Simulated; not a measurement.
## AlAs: B interstitial

Computed with an electronic-structure code, DFT PBE, scalar-relativistic, plane waves, PAW. Settings: 420 eV cutoff, 2×2×2 k-mesh, shifted by half a step, Gaussian smearing of 0.01 eV, collinear spin in charge 0, +2 alone.

Host crystal, relaxed:

```yaml
crystal:
  lattice:
    - [0.00000, 2.86396, 2.86396]
    - [2.86396, 0.00000, 2.86396]
    - [2.86396, 2.86396, 0.00000]
  atoms:
    - { symbol: Al, position: [0.00000, 0.00000, 0.00000] }
    - { symbol: As, position: [0.75000, 0.75000, 0.75000] }
```

Supercell of 32 atoms, rows in host cell vectors: 1 -3 1; 1 1 -3; 1 1 1. Atoms relax at the host's cell from a start displaced at random by 0.06 Å near the defect, so other minima may exist. The cell is small, so energies carry finite-size errors of tenths of an eV. The host's Kohn–Sham gap is 1.50 eV. Atoms are taken from and returned to the elements' standard states. Charged cells are corrected for image charges with the computed static dielectric tensor (mean 11.6) and aligned with the host's potential at far atoms (alignment terms reach 0.15 eV; the program doubts the alignment in some charges, where it is up to 0.15 eV). No band-filling term is added, and the Fermi level counts from the host's valence band top.

Defect: B interstitial set at (0.250, 0.250, 0.250) of the host cell. In charges +3, +2, +1, 0 some atom moved by up to 1.7 Å, so the relaxed defect can differ in kind from the start. Before relaxation its nearest neighbours are 4 Al at 2.48 Å, 6 As at 2.86 Å.

```tsv
charge	E_f at the valence band top (eV)	over the neutral state (eV)	moment (μB)	largest move (Å)	atoms near the site
+3	3.78	-0.56	0.00	1.71	3 As at 2.11 Å, 1 Al at 2.69 Å, 2 Al at 2.70 Å
+2	3.66	-0.68	1.00	1.23	3 As at 2.23 Å, 3 Al at 2.50 Å
+1	3.46	-0.88	0.00	0.53	2 Al at 2.44 Å, 1 Al at 2.46 Å, 1 As at 2.50 Å, 1 As at 2.57 Å, 1 As at 2.58 Å, 1 Al at 2.73 Å
0	4.34	0.00	1.00	0.73	2 Al at 2.18 Å, 1 As at 2.20 Å, 2 Al at 2.79 Å
```

Among the charges computed the stable one is +1 at the valence band top, changing to 0 at 0.88 eV. Other sites of the defect weren't tried.

Timing: 8 of the runs behind this took 0.82 s to 16 min of wall time each (median 1.7 min), on 1 to 8 threads of Arm Neoverse V1 (where recorded). For example: PBE single point (32 atoms), 13 s on 4 threads; PBE relaxation (4 runs, 33 atoms), 3.1 to 16 min each on 4 threads. Launch command of the longest: `dft run input.yaml --threads 4 --pin off --max-ram 10240MiB --backend cpu --events-out ev --progress --plain --runs-dir out`. This isn't a like-for-like benchmark. Some machines were shared with other jobs. The program was a development build.
